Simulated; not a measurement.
# What settings do to one calculation: Ca started on a Ga site next to H started midway between two neighbours in spinel ZnGa2O4, 15 atoms, charge 0

unnamed code (PAW, plane waves), atoms fixed. The base input:

```yaml
crystal:
  lattice:
    - [0.000000, 4.170008, 4.170008]
    - [4.170008, 0.000000, 4.170008]
    - [4.170008, 4.170008, 0.000000]
  atoms:
    - { symbol: Zn, position: [0.133080, 0.121656, 0.111850] }
    - { symbol: Zn, position: [0.862780, 0.881275, 0.866537] }
    - { symbol: Ca, position: [0.519278, 0.550532, 0.473808] }
    - { symbol: Ga, position: [0.512230, 0.483538, 0.997172] }
    - { symbol: Ga, position: [0.519241, 0.989778, 0.478285] }
    - { symbol: Ga, position: [0.007727, 0.490030, 0.504819] }
    - { symbol: O, position: [0.228847, 0.260729, 0.255379] }
    - { symbol: O, position: [0.228300, 0.186414, 0.762781] }
    - { symbol: O, position: [0.263572, 0.709276, 0.264841] }
    - { symbol: O, position: [0.711990, 0.248970, 0.268336] }
    - { symbol: O, position: [0.726029, 0.746577, 0.304714] }
    - { symbol: O, position: [0.738358, 0.728411, 0.747595] }
    - { symbol: O, position: [0.722008, 0.281140, 0.731099] }
    - { symbol: O, position: [0.278836, 0.724929, 0.742389] }
    - { symbol: H, position: [0.359935, 0.392706, 0.606708] }
kpoints:
  mp_grid: { grid: [2, 2, 2], shift: [0.5, 0.5, 0.5] }
hamiltonian:
  xc: pbesol
scf:
  occupations: { method: fermi_dirac, width: 0.01 }
output:
  forces: true
  eigenvalues: true
  stress: true
  populations: true
```

Command:

```sh
dft run in.yaml --threads 8 --pin off --max-ram 13300MiB --runs-dir r --events-out ev --progress --plain
```

It converged in 10 iterations and 2.5 s of wall time on 8 threads of an EPYC 7R43 processor, on a host shared with other runs; peak host memory 0.62 GiB; largest force component 9.54 eV/Å, pressure 25.14 GPa. The cutoff was the default, 420 eV. The base isn't a converged reference: it has few k points, and its atoms are unrelaxed, some of them close together. Each run below changes the keys shown and caps the iterations.

```
run                                                                    changed     ending  iterations  free energy less the base (meV per atom)  rms change of forces (eV/Å)  change of pressure (GPa)  wall time (s, shared host)
  1                                      initial_magnetization 8, max_iter 100  converged          16                                       0.0                        0.000                      0.00                       5 CPU
  2                                       initial_magnetization 2, max_iter 60  converged          17                                       0.0                        0.000                      0.00                     5.7 CPU
  3                                                ecutwfc 300 eV, max_iter 90  converged          10                                     268.7                        0.221                     -0.21                     1.7 CPU
  4                     dispersion rvv10, initial_magnetization 4, max_iter 50    refused           –                                         –                            –                         –                           –
  5                            max_iter 80, k points a 2×2×1 mesh centred on Γ  converged          10                                      85.0                        0.251                      0.62                     1.4 CPU
  6  ecutwfc 240 eV, n_extra_bands 60, max_iter 90, k points the Γ point alone  converged          11                                    2193.1                        1.121                      9.37                     0.9 CPU
  7           ecutwfc 400 eV, dispersion d3bjatm, ecutrho_ratio 6, max_iter 80  converged          10                                other zero                        0.004                     -2.60                     2.5 CPU
  8                                               mixing beta 0.1, max_iter 70  converged          11                                       0.0                        0.000                      0.00                     1.8 CPU
  9                                               max_iter 100, total_charge 1  converged          26                                other zero                        0.248                      2.70                     3.6 CPU
 10                                               n_extra_bands 0, max_iter 50    refused           –                                         –                            –                         –                           –
```

«Other zero»: another functional, charge or dispersion term moves the zero of energy, so the difference says nothing of accuracy.

Q: Which changes leave the result alone, and which of the same physical model moves the forces most?

A: The forces move by under 0.002 eV/Å in runs 1, 2, 8. Run 6 (ecutwfc 240 eV, n_extra_bands 60, max_iter 90, k points the Γ point alone) moves them most among the runs with the same functional, charge and dispersion term, by 1.121 eV/Å.

Q: Why did some runs give no result?

A: - run 4: inconsistent input (hamiltonian.dispersion, hamiltonian.xc): `dispersion: rvv10` has no transferable b for PBE exchange — Sabatini et al. (2013) fitted b=6.3 to rPW86, and the PBE refits of Peng & Perdew (2017) are task-dependent (b=6.6 S22 / b=10.0 layered). …
- run 10: inconsistent input (scf.n_extra_bands, scf.occupations.method): n_bands = 61 leaves no empty band above the 61 bands per channel that the deck's 122 electrons occupy, and the occupations search for the Fermi level (a smearing at a finite width, or …
